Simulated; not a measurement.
## Ca2CuCl2O2: the lowest state among those tried

System: Ca2CuCl2O2, an experimental structure (space group I4/mmm); the cell holds 7 atoms. Source: COD entry 2002174, which need not be the ambient phase.

```
Cu O Ca Cl
1.0
    -1.93300    1.93300    7.48750
     1.93300   -1.93300    7.48750
     1.93300    1.93300   -7.48750
Cu O Ca Cl
1 2 2 2
Direct
  0.00000 0.00000 0.00000
  0.50000 0.00000 0.50000
  0.00000 0.50000 0.50000
  0.39570 0.39570 0.00000
  0.60430 0.60430 0.00000
  0.18260 0.18260 0.00000
  0.81740 0.81740 0.00000
```

Atoms are numbered from 1 in the order listed.

Level of theory: DFT, PBE, PAW, plane waves, scalar-relativistic (development build ahead of 0.2.0).

```
Plane-wave cutoff : 420 eV
k-point mesh      : 5×5×7 (Γ-centred)
Occupations       : Fermi–Dirac smearing, 0.1 eV
Valence electrons : 65
```

A semilocal functional without U tends to delocalise d and f electrons, and can give a metal where the real compound is an insulator. With one magnetic atom in the cell its copies can only be parallel; orders in a larger cell may lie lower.

The mesh has less symmetry than the lattice, which lowers the symmetry of the run.

Orders that need a larger cell or non-collinear spins weren't tried.

Question: The cell was converged 11 times from various starts and settings. Describe the lowest state found.

Answer: Non-magnetic, no gap on the k-mesh.

Question: Which atoms feel the largest force in the lowest state, and how large is it?

Answer: Cl6, Cl7: 0.08 eV/Å.

Run time: the run behind this (7 atoms in its input) needed 78 s of wall time on 2 threads (processor not recorded).
